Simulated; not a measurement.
A plane-wave DFT run (scalar-relativistic PAW potentials unless the input names others): input and command.

```yaml
crystal:
  lattice:
    - [3.6530201934, 0.0, 0.0]
    - [0.0, 5.1661507011, 0.0]
    - [0.0, 0.0, 20.47953029]
  atoms:
    - { symbol: Zr, position: [0.5, 0.5, 0.3662193368] }
    - { symbol: S, position: [0.5, 0.0, 0.3662193368] }
    - { symbol: Zr, position: [0.0, 0.0, 0.4554064456] }
    - { symbol: S, position: [0.0, 0.5, 0.4554064456] }
    - { symbol: Zr, position: [0.5, 0.5, 0.5445935544] }
    - { symbol: S, position: [0.5, 0.0, 0.5445935544] }
    - { symbol: Zr, position: [0.0, 0.0, 0.6337806632] }
    - { symbol: S, position: [0.0, 0.5, 0.6337806632] }
basis:
  ecutwfc: "44.1 Ry"
kpoints:
  mp_grid: { grid: [10, 7, 1] }
hamiltonian:
  xc: pbesol
scf:
  occupations: { method: tetrahedron }
output:
  forces: true
  eigenvalues: true
  stress: true
efield:
  axis: 3
  dipole_correction: true
  ramp_width: 0.04
```

```bash
dft run input.yaml --threads 1 --pin off --max-ram 2560MiB --backend cpu --events-out ev --progress --plain --runs-dir out
```

Abridged log:
```
Warning: output.forces, output.stress, relax.cell or npt_langevin: where a Kohn–Sham band that disperses or a degenerate level is filled in part under the method tetrahedron, the forces or the stress that this run publishes need not agree with its energy (scf.occupations.method in the input reference, under Limitations); prefer a smearing scheme for the forces or the stress
Basis set: ecut = 600.01106672 eV, 12907 PW (Γ), exchange–correlation on 60×90×360 points (8 copies of the dense FFT grid, shifted against one another)
Bands: 44, of which v1, the nominal top of the filled ones, is band 36 counted from 1 (35 counted from 0)
Symmetry: 4 space group operations
k-points: 24 of 70
SCF iter   1: F=—  HF=-20063.374356 eV  |F-HF|=—  |Δ(HF+E_count)|=         —  Δρ=4.05e-3  dr2=9.80e-2  ethr=1.77e-3  p=0.000 e·Å  D=3.15e-14 V/Å  ΔV_dip= 0.00 eV  dr2_dipole=1.53e-9  V_vac-E_F(+/−)=3.60/3.60 eV  ⟨swp⟩=9.4  Hψ=4973  notcnv=0
efield: sawtooth ramp at fractional position 0.9800 (placed from the atoms, in the widest stretch of the axis that holds none; the zero of the levels goes with the place), width 0.0400; the density the first Hamiltonian is built on has a dipole p = 0.000 e·Å; the dipole correction subtracts the counter field D = 3.15e-14 V/Å, which shifts the + side's vacuum level by  0.00 eV against the − side's; the planar-averaged density in the ramp window peaks in size at 1.4e-5 e/Å³
SCF iter   2: F=—  HF=-20063.365282 eV  |F-HF|=—  |Δ(HF+E_count)|=   9.07e-3  Δρ=2.14e-3  dr2=1.95e-2  ethr=1.36e-4  p=0.000 e·Å  D=7.60e-8 V/Å  ΔV_dip= 0.00 eV  dr2_dipole=1.20e-8  V_vac-E_F(+/−)=3.59/3.59 eV  ⟨swp⟩=2.9  Hψ=1694  notcnv=0  defer=39  κ⁻¹=1.0e0(r=1)
SCF iter   3: F=—  HF=-20063.369632 eV  |F-HF|=—  |Δ(HF+E_count)|=   4.35e-3  Δρ=1.94e-3  dr2=1.30e-1  ethr=2.71e-5  p=0.000 e·Å  D=5.26e-5 V/Å  ΔV_dip= 0.00 eV  dr2_dipole=1.20e-5  V_vac-E_F(+/−)=3.52/3.52 eV  ⟨swp⟩=4.3  Hψ=2396  notcnv=0  defer=43  κ⁻¹=1.2e-1(r=2)
SCF iter   4: F=—  HF=-20063.364244 eV  |F-HF|=—  |Δ(HF+E_count)|=   5.39e-3  Δρ=5.91e-4  dr2=7.36e-3  ethr=2.71e-5  p=-0.001 e·Å  D=-6.37e-4 V/Å  ΔV_dip=0.01 eV  dr2_dipole=2.09e-3  V_vac-E_F(+/−)=3.61/3.59 eV  ⟨swp⟩=3.4  Hψ=1624  notcnv=0  defer=43  κ⁻¹=2.4e-2(r=3)
SCF iter   5: F=—  HF=-20063.377752 eV  |F-HF|=—  |Δ(HF+E_count)|=   1.35e-2  Δρ=2.52e-3  dr2=6.77e-1  ethr=1.02e-5  p=0.018 e·Å  D=8.60e-3 V/Å  ΔV_dip=-0.18 eV  dr2_dipole=3.79e-1  V_vac-E_F(+/−)=3.48/3.66 eV  ⟨swp⟩=4.3  Hψ=1747  notcnv=0  defer=43  κ⁻¹=4.4e-3(r=4)
SCF iter   6: F=—  HF=-20063.363749 eV  |F-HF|=—  |Δ(HF+E_count)|=   1.40e-2  Δρ=2.15e-4  dr2=2.54e-4  ethr=1.02e-5  p= 0.000 e·Å  D=-1.12e-4 V/Å  ΔV_dip=0.00 eV  dr2_dipole=4.47e-5  V_vac-E_F(+/−)=3.55/3.55 eV  ⟨swp⟩=3.9  Hψ=1725  notcnv=0  defer=44  κ⁻¹=1.1e-4(r=5)
SCF iter   7: F=—  HF=-20063.363765 eV  |F-HF|=—  |Δ(HF+E_count)|=   1.57e-5  Δρ=8.38e-5  dr2=2.00e-5  ethr=3.53e-7  p=0.000 e·Å  D=6.50e-6 V/Å  ΔV_dip= 0.00 eV  dr2_dipole=8.69e-9  V_vac-E_F(+/−)=3.55/3.55 eV  ⟨swp⟩=3.2  Hψ=1862  notcnv=0  defer=44  κ⁻¹=3.7e-5(r=6)
SCF iter   8: F=—  HF=-20063.363877 eV  |F-HF|=—  |Δ(HF+E_count)|=   1.13e-4  Δρ=2.35e-5  dr2=3.50e-6  ethr=2.78e-8  p= 0.000 e·Å  D=-2.45e-5 V/Å  ΔV_dip=0.00 eV  dr2_dipole=2.92e-8  V_vac-E_F(+/−)=3.55/3.55 eV  ⟨swp⟩=3.7  Hψ=2060  notcnv=0  defer=44  κ⁻¹=2.6e-6(r=7)
SCF iter   9: F=—  HF=-20063.363878 eV  |F-HF|=—  |Δ(HF+E_count)|=   2.00e-7  Δρ=2.19e-5  dr2=7.01e-6  ethr=4.86e-9  p=0.000 e·Å  D=4.08e-5 V/Å  ΔV_dip= 0.00 eV  dr2_dipole=8.04e-9  V_vac-E_F(+/−)=3.55/3.55 eV  ⟨swp⟩=4.0  Hψ=2083  notcnv=0  defer=44  κ⁻¹=1.2e-6(r=8)
SCF iter  10: F=—  HF=-20063.363876 eV  |F-HF|=—  |Δ(HF+E_count)|=   1.53e-6  Δρ=5.97e-6  dr2=1.27e-7  ethr=4.86e-9  p=0.000 e·Å  D=3.74e-6 V/Å  ΔV_dip= 0.00 eV  dr2_dipole=5.48e-9  V_vac-E_F(+/−)=3.55/3.55 eV  ⟨swp⟩=3.2  Hψ=1633  notcnv=0  defer=44  κ⁻¹=2.2e-7(r=8)
SCF iter  11: F=-20063.363876 eV  HF=-20063.363876 eV  |F-HF|=4.75e-9  |Δ(HF+E_count)|=   4.75e-8  Δρ=1.86e-6  dr2=1.98e-8  ethr=1.39e-10  p= 0.000 e·Å  D=-4.29e-6 V/Å  ΔV_dip=0.00 eV  dr2_dipole=2.34e-10  V_vac-E_F(+/−)=3.55/3.55 eV  ⟨swp⟩=9.0  Hψ=4472  notcnv=0
SCF 1 converged in 11 iterations: F = -20063.363876 eV  dr2 = 1.98e-8
SCF converged after 11 iterations
Stability not checked: this state was not tested for a lower state beside it, because cold or Methfessel-Paxton smearing, or corrected tetrahedra, fill the levels in a way that the test cannot read (fill_not_monotonic; see scf.lower_state_search)
Free energy (F): -20063.363876 eV
Harris-Foulkes:  -20063.363876 eV  (|F-HF|=4.75e-9)
Internal energy: -20063.363191 eV  (E = F + TS)
E sigma→0 (E₀):  -20063.363876 eV
Entropy (-TS):   -0.000685 eV (-0.086 meV/atom)
Fermi energy:    3.131793 eV
Dipole field:    D = -0.000019 V/Å  (p = -0.000041 e·Å, saw-weighted, corrected)
Work function:   Φ+ = 3.5526 eV   Φ− = 3.5523 eV
Levels:          The Fermi level and band energies are counted from a zero that moves with the ramp; work functions are not
--- Forces (eV/Å), atoms counted from 1 ---
  atom   1  Zr     0.00000000     0.00000000     2.42877896
  atom   2  S      0.00000000     0.00000000    -1.22103987
  atom   3  Zr     0.00000000     0.00000000     0.05032404
  atom   4  S      0.00000000     0.00000000    -1.15963986
  atom   5  Zr     0.00000000     0.00000000    -0.05026312
  atom   6  S      0.00000000     0.00000000     1.15969121
  atom   7  Zr     0.00000000     0.00000000    -2.42889588
  atom   8  S      0.00000000     0.00000000     1.22103766
--- Stress (GPa, compression-positive) ---
       -2.250443       0.000000       0.000000
        0.000000      -3.071626       0.000000
        0.000000       0.000000      -1.903590
  P = ⅓ Tr σ = -2.4086 GPa (-24.086 kbar)
```

Apart from outputs and empty bands, the input differs from a reference run on usual settings in basis.ecutwfc: 420 → "44.1 Ry"; scf.occupations.width: 0.1 → not typed; scf.occupations.method: "gaussian" → "tetrahedron". The reference, at the same geometry (not necessarily relaxed), gave pressure -2.39 GPa (averaged over a cell that holds vacuum), largest force 2.400 eV/Å, no gap on the mesh. This run converged in 11 SCF iterations (reference: 8) with an energy at zero smearing 1.36 meV/atom below the reference's, pressure -2.41 GPa (averaged over a cell that holds vacuum), largest force 2.429 eV/Å, no gap on the mesh.

The run took 69 s on 1 thread of AMD EPYC 7R43 64-Core Processor (Zen 3) (shared host), peak memory 0.95 GiB.